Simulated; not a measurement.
VO₂: energy along a strain

VO₂, C2/m, a = 4.960 Å, b = 3.049 Å, c = 4.649 Å, β = 107.3°. This isn't the usual stable structure of the compound. The program: PBE+U+D3(BJ), PAW, 420 eV, Γ-centred 10×10×6 mesh on 3 atoms, Gaussian smearing 0.05 eV; U_eff V 3.25 eV; collinear spin, largest moment 0.8 μB. Cell vectors (Å): 2.479 -1.524 0.041; 2.479 1.524 0.041; -1.453 0.000 4.416. The cell is strained by x per cent times the pattern (0 0 0 0 0 1) in the order xx yy zz yz xz xy (engineering shears), with fractional coordinates held. y is the free energy over the start, V0 = 11.189 Å³/atom. Symmetry makes y even in x. Points with a strain past 8.5 % were computed too (2) and aren't used here.

| x (%) | y (meV/atom) |
| --- | --- |
| -5.00 | 13.89 |
| 0.00 | 0.00 |
| 2.50 | 3.47 |
| 6.25 | 21.72 |
| 7.50 | ? |

Task: Fit y = c2 x² + c4 x⁴ to the other rows, get the stiffness along the pattern, and predict the missing energy.

Result: Least squares on the rows shown. y = 0.55489 x² + 2.9095×10⁻⁵ x⁴. The clamped-ion stiffness p·C·p = 2 × 5.549 eV × 160.2 / 11.189 Å³ = 159 GPa, which is C66 in these axes. At x = 7.50 the fit asked for gives 31.30 meV/atom. The run gave 31.33 meV/atom, so the fit is 0.03 meV/atom too low, a small miss on the scale of the series.

The state reached may not be the lowest one. The cell holds one magnetic atom, so it can only be ferromagnetic; an antiferromagnetic order may lie lower.

Timing: 7 of the runs behind this (PBE+U+D3(BJ) single point; inputs of 3 atoms) took 44 to 89 s of wall time each (median 46 s), on one thread of AMD EPYC 9R45 (Zen 5) or Arm Neoverse V2. Launch command: `dft run input.yaml --threads 1 --pin off --max-ram 2560MiB --backend cpu --events-out ev --progress --plain --runs-dir out`. The hosts were shared with other jobs. The program was a development build.
